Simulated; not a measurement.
ZrS:

```
Zr S
1.0
     0.00000    2.62500    2.62500
     2.62500    0.00000    2.62500
     2.62500    2.62500    0.00000
Zr S
1 1
Direct
  0.00000 0.00000 0.00000
  0.50000 0.50000 0.50000
```

```yaml
Program: an electronic-structure code
Task: relaxation of cell and atoms
Functional: revPBE
Dispersion: D4
Potentials_or_basis: built-in PAW
Cutoff: "420 eV (not typed: the program's choice for these potentials)"
k_mesh: 9 × 9 × 9
Occupations: fermi-dirac, width 0.05 eV
Spin: no spin polarisation
```

At the start: volume 18.09 Å³/atom.

**Question.** Where does the relaxation end?

**Answer.** It ends after 5 steps and the volume is 17.32 Å³/atom (-4.2 %); space group Fm-3m (No. 225, to 0.05 Å).

Step by step:
```csv
step,energy change (eV),largest force (eV/Å),volume (Å³)
1,0.0000,0.0000,36.18
2,-0.0177,0.0000,33.77
3,-0.0278,0.0000,34.72
4,-0.0278,0.0000,34.65
5,-0.0276,0.0000,34.65
```

Final structure:
```yaml
crystal:
  lattice:
    - [0.00000, 2.58754, 2.58754]
    - [2.58754, 0.00000, 2.58754]
    - [2.58754, 2.58754, 0.00000]
  atoms:
    - { symbol: Zr, position: [0.00000, 0.00000, 0.00000] }
    - { symbol: S, position: [0.50000, 0.50000, 0.50000] }
```

Caveat: the plane-wave basis is chosen anew once the cell has moved, so the energies of steps on either side of that aren't comparable; pairwise dispersion overbinds metals, which lowers pressure and volume; the PAW data sets come from PBE, with cores solved anew for the run's functional, which leaves a small shift of forces and pressure.

Cost: the revPBE+D4 cell relaxation behind this (2 atoms in its input) needed 3.6 s (wall time) on 2 threads of Intel Xeon 6975P-C (Granite Rapids), with a peak memory of 0.37 GiB. Command: `dft run input.yaml --threads 2 --pin off --max-ram 5632MiB --backend cpu --events-out ev --progress --plain --runs-dir out`. The host was shared, and the program was a development build.
